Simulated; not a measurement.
**NaHF$_{2}$ under strains and displacements**

Method: DFT PBEsol, scalar-relativistic, plane waves, PAW.

Plane waves to 420 eV, a k mesh through Γ of 9×9×9 on the computed 4-atom cell and Gaussian smearing (0.02 eV); no spin polarisation.

Reference cell:

```
Na H F
1.0
     1.72845    0.99792    4.63887
    -1.72845    0.99792    4.63887
     0.00000   -1.99584    4.63887
Na H F
1 1 2
Direct
  0.00000 0.00000 0.00000
  0.50000 0.50000 0.50000
  0.41000 0.41000 0.41000
  0.59000 0.59000 0.59000
```

Each variant moves atoms of this cell by the vectors given, if any (Å), and then applies a symmetric strain (tensor components, Cartesian axes). The reference cell isn't relaxed at this level. Energies are per atom at zero smearing, counted from the lowest variant. Pressure is positive in compression.

1. strain (xx yy zz yz xz xy, %) 3.28 1.91 1.65 -0.59 0.00 0.00; moves: Na1 (-0.013, 0.000, 0.000); H2 (0.021, 0.000, 0.000); F3 (-0.004, 0.020, 0.033); F4 (-0.004, -0.020, -0.033)
2. strain (xx yy zz yz xz xy, %) 3.19 3.19 1.69 0.00 0.00 0.00; moves: F3 (0.000, 0.000, -0.212); F4 (0.000, 0.000, 0.212)
3. strain (xx yy zz yz xz xy, %) -0.30 -0.30 -9.30 0.00 0.00 0.00; moves: F3 (0.000, 0.000, -0.042); F4 (0.000, 0.000, 0.042)
4. strain (xx yy zz yz xz xy, %) -1.12 -3.09 -2.16 -0.54 -0.89 0.07; moves: Na1 (0.005, -0.018, 0.025); H2 (-0.008, -0.017, 0.000); F3 (-0.009, 0.030, 0.006); F4 (0.012, 0.005, -0.032)
5. strain (xx yy zz yz xz xy, %) 0.30 0.30 1.80 0.00 0.00 0.00; moves: F3 (0.000, 0.000, 0.212); F4 (0.000, 0.000, -0.212)

```tsv
result	ΔE (meV/atom)	P (GPa)	largest force (eV/Å)	gap on mesh (eV)
A	403.4	-6.77	3.93	4.89
B	12.2	-5.48	1.90	6.52
C	0.0	-0.41	1.83	6.93
D	8.4	3.54	1.54	7.01
E	29.6	4.93	3.39	6.75
```

**Question.** Which variant gave which result?

**Answer.** A is 2, B is 1, C is 4, D is 3, E is 5.

An odd mesh misses points on the zone edge, so a gap read on it can be too wide.

Timing: 5 timed runs behind this (PBEsol single point; inputs of 4 atoms) needed 3.3 to 31 s of wall time each (median 4 s), on one thread (processor not recorded). Launch command: `dft run input.yaml --threads 1 --pin off --max-ram 1331MiB --backend cpu --events-out ev --progress --plain --runs-dir out`. The program was a development build.
